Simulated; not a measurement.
Starting structure of a cell relaxation (symmetry kept):

```cif
data_structure
_symmetry_space_group_name_H-M 'P-6m2'
_symmetry_Int_Tables_number 187
_cell_length_a 3.9944
_cell_length_b 3.9944
_cell_length_c 8.7841
_cell_angle_alpha 90.000
_cell_angle_beta 90.000
_cell_angle_gamma 120.000
_cell_volume 121.38
loop_
_atom_site_label
_atom_site_type_symbol
_atom_site_symmetry_multiplicity
_atom_site_Wyckoff_symbol
_atom_site_fract_x
_atom_site_fract_y
_atom_site_fract_z
_atom_site_occupancy
Ca1 Ca 2 h 0.33333 0.66667 0.23531 1
Si1 Si 1 f 0.66667 0.33333 0.50000 1
Si2 Si 1 a 0.00000 0.00000 0.00000 1
Si3 Si 1 b 0.00000 0.00000 0.50000 1
Ni1 Ni 1 e 0.66667 0.33333 0.00000 1
```

All numbers below come from DFT PBE, scalar-relativistic, plane waves, PAW.

Settings: cutoff 420 eV, Γ-centred mesh 12×12×4 on the computed 6-atom cell, Gaussian smearing of 0.10 eV; no spin polarisation.

Q: What does it relax to?

A: The volume decreases by 0.08 Å³/atom to 20.15 Å³/atom, and the energy changes by under 0.1 meV/atom. Final structure:
```
Ca Si Ni
1.0
     3.99225    0.00000    0.00000
    -1.99612    3.45739    0.00000
     0.00000    0.00000    8.75709
Ca Si Ni
2 3 1
Direct
  0.33333 0.66667 0.23517
  0.33333 0.66667 0.76483
  0.66667 0.33333 0.50000
  0.00000 0.00000 0.00000
  0.00000 0.00000 0.50000
  0.66667 0.33333 0.00000
```

Spin polarisation was left out, and a magnetic state may lie lower.

Cost: the PBE cell relaxation behind this (6 atoms in its input) took 1.8 min (wall time) on one thread (processor not recorded). The program was a development build.
